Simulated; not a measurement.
## Relaxation path: MoPt$_{2}$

DFT, PBE, PAW with the program's default frozen-core files, scalar-relativistic; a Γ-centred 16×16×16 k mesh, Fermi–Dirac smearing of 0.05 eV, no spin polarisation. The run relaxes shape and atoms at held volume.

Command: `dft run input.yaml --threads 1 --pin off --max-ram 3072MiB --backend cpu --events-out ev --progress --plain --runs-dir out` It took 3.3 min on 1 thread of Arm Neoverse V1 (shared host), peak memory 0.83 GiB.

PAW: frozen-core files, cutoff 420 eV; forces are relaxed below 0.01 eV/Å.

Each step lists its free energy a cell above the last geometry, the pressure, the cell vectors (Å), and Cartesian positions (Å) with forces (eV/Å).

The first step:

```
step 1  dF = 621.42 meV  P = 21.7 GPa
  cell -1.3740 1.9575 4.1190  1.3740 -1.9575 4.1190  1.3740 1.9575 -4.1190
  Mo 0.0000 0.0000 0.0000   0.0000 0.0000 0.0000
  Pt 0.0000 0.0000 5.3300   0.0000 0.0000 5.1470
  Pt 0.0000 0.0000 2.9080   0.0000 0.0000 -5.1470
```

Spin–orbit coupling is left out, which matters for the heavy atoms.

Where does the relaxation end, and by which steps?

After 5 geometries, with conventional a, b, c = 2.739, 3.925, 8.244 Å, at 14.771 Å³/atom and 12.35 GPa in space group Immm, with a shortest distance of 2.698 Å. The further steps:
```
step 2  dF = 83.42 meV  P = 12.84 GPa
  cell -1.3738 1.9584 4.1175  1.3738 -1.9584 4.1175  1.3738 1.9584 -4.1175
  Mo 0.0000 0.0000 0.0000   0.0000 0.0000 0.0000
  Pt 0.0000 0.0000 5.5229   0.0000 0.0000 -1.3863
  Pt 0.0000 0.0000 2.7121   0.0000 0.0000 1.3863
step 3  dF = 8.11 meV  P = 12.27 GPa
  cell -1.3674 1.9553 4.1436  1.3674 -1.9553 4.1436  1.3674 1.9553 -4.1436
  Mo 0.0000 0.0000 0.0000   0.0000 0.0000 0.0000
  Pt 0.0000 0.0000 5.5130   0.0000 0.0000 -0.3830
  Pt 0.0000 0.0000 2.7743   0.0000 0.0000 0.3830
step 4  dF = 0.22 meV  P = 12.37 GPa
  cell -1.3694 1.9649 4.1174  1.3694 -1.9649 4.1174  1.3694 1.9649 -4.1174
  Mo 0.0000 0.0000 0.0000   0.0000 0.0000 0.0000
  Pt 0.0000 0.0000 5.4628   0.0000 0.0000 0.0590
  Pt 0.0000 0.0000 2.7721   0.0000 0.0000 -0.0590
step 5  dF = 0.00 meV  P = 12.35 GPa
  cell -1.3694 1.9626 4.1220  1.3694 -1.9626 4.1220  1.3694 1.9626 -4.1220
  Mo 0.0000 0.0000 0.0000   0.0000 0.0000 0.0000
  Pt 0.0000 0.0000 5.4708   0.0000 0.0000 -0.0031
  Pt 0.0000 0.0000 2.7732   0.0000 0.0000 0.0031
step 6  dF = 0.00 meV  P = 12.35 GPa  (same geometry on a basis chosen anew; earlier energies don't compare to the last digit)
  cell -1.3694 1.9626 4.1220  1.3694 -1.9626 4.1220  1.3694 1.9626 -4.1220
  Mo 0.0000 0.0000 0.0000   0.0000 0.0000 0.0000
  Pt 0.0000 0.0000 5.4708   0.0000 0.0000 -0.0031
  Pt 0.0000 0.0000 2.7732   0.0000 0.0000 0.0031
```
